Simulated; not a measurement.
ScAs (Fm-3m): lattice vibrations

```yaml
crystal:
  lattice:
    - [0.00000, 2.70507, 2.70507]
    - [2.70507, 0.00000, 2.70507]
    - [2.70507, 2.70507, 0.00000]
  atoms:
    - { symbol: Sc, position: [0.00000, 0.00000, 0.00000] }
    - { symbol: As, position: [0.50000, 0.50000, 0.50000] }
```

Level of theory, where no other is named: PBEsol, all-electron LAPW, scalar-relativistic. k mesh 10×10×10, Fermi-Dirac smearing of 0.100 eV, basis error target 1 meV/atom. The cell was relaxed by PAW under this functional.

Atoms are displaced by 0.01 Å in the smallest supercells that hold the wave vectors of a 2×2×2 mesh. Negative values stand for unstable modes.

(1) What are the phonon energies at the solved wave vectors, in cm⁻¹?

(2) Is the structure dynamically stable at these wave vectors?

(3) How do the optical zone-centre modes decompose, and which are active?

(4) How well do frozen-core PAW files reproduce these all-electron values?

(5) The cell is scaled evenly to 38.995 and 40.182 Å³ (from 39.588), with free atoms relaxed and the shape held. What are the mode Grüneisen parameters γ = −d ln ω/d ln V?

Results:

(1) 

| q | point | modes (cm⁻¹) |
| --- | --- | --- |
| 0.000 0.000 0.000 | Gamma | 248.1 (×3) |
| 0.500 0.000 0.000 | L | 170.0 (×2), 191.9 (×2), 203.8, 281.9 |
| 0.500 0.500 0.000 | X | 107.7 (×2), 126.2, 238.1 (×2), 252.7 |

(2) Yes, no mode is unstable there; wave vectors off this mesh aren't tested.

(3) Point group m-3m: Γ_opt = T1u.

| label | cm⁻¹ | activity | mostly |
| --- | --- | --- | --- |
| T1u | 248.1 | IR | Sc (62 %) |

In a metal the activity is that of symmetry alone; free carriers screen the infrared modes.

(4) With a cutoff of 420 eV and displacements of 0.0025 Å, the r.m.s. difference over the modes is 0.0 cm⁻¹; the largest difference is 252.8 (PAW) against 252.7 cm⁻¹ (LAPW).

(5) For the highest mode, 287.2 cm⁻¹ in the small cell and 276.7 in the large one give γ ≈ 1.24. From the change of the dynamical matrix on each mode:

| point | cm⁻¹ | γ |
| --- | --- | --- |
| Gamma | 248.1 | 1.97 |
| L | 170.0 | 1.60 |
| L | 191.9 | 2.22 |
| L | 203.8 | 1.20 |
| L | 281.9 | 1.24 |
| X | 107.7 | 0.43 |
| X | 126.2 | -0.04 |
| X | 238.1 | 2.23 |
| X | 252.7 | 2.27 |

Weighted by the modes' heat capacities at 300 K, the mean on this mesh is 1.52; it moves with the q mesh, and a coarse one overweights the zone boundary.

Known limits: responses of metals move with mesh and smearing; the frozen-core PAW files of the compared runs were fitted under PBE, their cores solved anew for this functional.

Time and hardware: of two of the runs behind this (PBEsol phonon), the shorter took 1.8 min of wall time and the longer 10 min, on one thread of Intel Xeon Platinum 8488C (Sapphire Rapids). Launch command: `dft run input.yaml --threads 1 --pin off --max-ram 3072MiB --backend cpu --events-out ev --progress --plain --runs-dir out`. The hosts were shared, so the times are rough. The program was a development build.
